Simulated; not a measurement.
Runs of the program on TlI. It takes space group Pm-3m (No. 221, cubic). The conventional cell has a = 4.198 Å, b = 4.198 Å, c = 4.198 Å, α = 90.00°, β = 90.00°, γ = 90.00°. Around Tl (site symmetry m-3m) lie 8 I at 3.64 Å. I (site symmetry m-3m) is surrounded by 8 Tl at 3.64 Å.

| task | level | k mesh | cutoff (eV) | smearing | basis error allowed | mesh quality | gap on the mesh (eV) | pressure (GPa) |
| --- | --- | --- | --- | --- | --- | --- | --- | --- |
| phonons | LDA | 5 × 5 × 5 | 139 | gaussian 0.05 eV | 0.001 eV/atom | not flagged | 2.01 | - |
| single point | PBE | 3 × 3 × 3 | 110 | fermi-dirac 0.04 eV | 0.003 eV/atom | coarse | (a) | 1.2 |
| single point | PBE | 6 × 6 × 6 | 128 | gaussian 0.1 eV | 0.001 eV/atom | not flagged | 1.62 | 1.2 |
| single point | PBE | 6 × 6 × 6 | 128 | gaussian 0.02 eV | 0.001 eV/atom | not flagged | 1.62 | 1.2 |

Alike in all rows: potentials or basis all-electron LAPW, scalar-relativistic; no spin polarisation; cell as given.

Problem. Fill in the values left out.

Solution. (a) 3.13.

Caveats: some runs use coarse meshes; spin-orbit coupling is left out, which as a rule narrows the gap of such compounds by several tenths of an eV; an odd mesh through Γ misses points on the zone boundary, where band edges often lie (some runs); some modes are imaginary (some runs).

A k mesh can miss the band edges, and the runs leave out spin-orbit coupling on I, Tl.

Wall time of the runs: PBE single point (3 runs, 2 atoms), 1.9 to 6 s each; LDA phonon run, 20 s. They ran on one thread of Arm Neoverse V1. Launch command: `dft run input.yaml --threads 1 --pin off --max-ram 3072MiB --backend cpu --events-out ev --progress --plain --runs-dir out`. The times give a sense of scale, and aren't a controlled comparison. The hosts were shared, and the program was a development build.
